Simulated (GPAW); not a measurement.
Crystal: SrHI.

```
I Sr H
1.0
     4.37100    0.00000    0.00000
     0.00000    4.37100    0.00000
     0.00000    0.00000    8.45000
I Sr H
2 2 2
Direct
  0.50000 0.00000 0.30000
  0.00000 0.50000 0.70000
  0.50000 0.00000 0.80000
  0.00000 0.50000 0.20000
  0.50000 0.50000 0.00000
  0.00000 0.00000 0.00000
```

| Item | Value |
| --- | --- |
| Program | GPAW 26.7.0 |
| Task | single point |
| Functional | PBE |
| Potentials or basis | GPAW PAW data sets (gpaw-data 1.2.1) |
| Cutoff | 600 eV |
| Basis | pw |
| k mesh | 6 × 6 × 3 |
| Occupations | fermi-dirac, width 0.05 eV |
| Spin | no spin polarisation |

On this cell: pressure 1.4 GPa; largest force 1.769 eV/Å; band gap on the k mesh 2.33 eV, indirect (least direct gap 2.45 eV).

The same run follows on a disturbed copy (atoms moved at random, drawn with an rms of 0.05 Å):

```xyz
6
Lattice="4.3710 0.0000 0.0000 0.0000 4.3710 0.0000 0.0000 0.0000 8.4500" Properties=species:S:1:pos:R:3 pbc="T T T"
I     2.1729    0.0398    2.5238
I     0.0195    2.2272    5.9295
Sr    2.1622    0.0083    6.7879
Sr    0.0339    2.1734    1.6933
H     2.2100    2.1155   -0.0155
H     0.0555   -0.0292    0.0269
```

Q: What does the disturbed cell give?

A: The energy moves by +1.3 meV/atom; pressure 1.5 GPa; largest force 1.784 eV/Å; band gap on the k mesh 2.35 eV, indirect (least direct gap 2.49 eV).

Forces on the atoms (eV/Å):
```
I    0.215 -0.242  1.151
I   -0.161 -0.155 -1.133
Sr   0.180  0.106  1.734
Sr  -0.172  0.173 -1.767
H   -0.018  0.086  0.031
H   -0.043  0.032 -0.016
```

Stress tensor (GPa, compression positive):
```
 3.09 -0.02  0.32
-0.02  2.89 -0.11
 0.32 -0.11 -1.42
```

Caveats: spin-orbit coupling is left out, which moves the levels of the heavy elements; an odd mesh through Γ misses points on the zone boundary, where band edges often lie; forces of over 1 eV/Å show positions far from the minimum, so gaps and moduli don't describe the material at rest (some runs).

Of two timed runs behind this (PBE single point; inputs of 6 atoms), the shorter needed 48 s of wall time and the longer 2.1 min, on one thread of Arm Neoverse V2. The hosts were shared with other jobs.
